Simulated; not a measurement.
HfOs: enthalpy against pressure

HfOs, Pm-3m, a = 3.224 Å. The structure is a COD entry; whether it is the stable form wasn't checked. The program: PBEsol, PAW, 420 eV, Γ-centred 14×14×14 mesh on 2 atoms, Gaussian smearing 0.10 eV; no spin polarisation. Cell and atoms are relaxed at each pressure, and no other structure is tried, so the rows at high pressure may lie past a change of phase. y is the enthalpy over the state at zero pressure; there V0 = 16.758 Å³/atom. The pressures are the targets, met within 0.03 GPa.

```tsv
P (GPa)	y (eV/atom)
-1.0	-0.1048
0.0	0.0000
1.0	0.1044
4.0	0.4150
12.0	1.2263
25.0	2.4983
50.0	?
90.0	8.2632
```

Problem. Fit y = c1 P + c2 P² + c3 P³ to the other rows, say what c1 and c2 mean, and predict the missing value.

Solution. Least squares on the rows shown. y = 0.10449 P − 0.00019848 P² + 6.3994×10⁻⁷ P³. Since dH/dP = V, c1 is V0: 0.10449 eV/GPa × 160.2 = 16.739 Å³ against 16.758; c2 = −V0/(2B0) gives B0 = 263 GPa, where a Birch–Murnaghan fit to the volumes of the same runs (not shown) gives 240 GPa: a cubic over this range folds the higher terms into c2. At P = 50.0 the fit asked for gives 4.8083 eV/atom. The run gave 4.8165 eV/atom, so the fit is 0.0082 eV/atom too low, 0.098 % of the span of the series, against an rms of 0.0002 eV/atom on the fitted rows. With a term in P⁴ added, a fit to the same known rows predicts 4.8177 eV/atom, so most of the miss is curvature that the known rows already hold.

Spin–orbit coupling is left out, which can shift energies with elements as heavy as these.

Timing: 8 of the runs behind this (inputs of 2 atoms) needed 10 to 36 s of wall time each (median 20 s), on one thread of Arm Neoverse V1 or Arm Neoverse V2. Among them: PBEsol cell relaxation, 36 s. Launch command of the longest: `dft run input.yaml --threads 1 --pin off --max-ram 3072MiB --backend cpu --events-out ev --progress --plain --runs-dir out`. The hosts were shared with other jobs. The program was a development build.
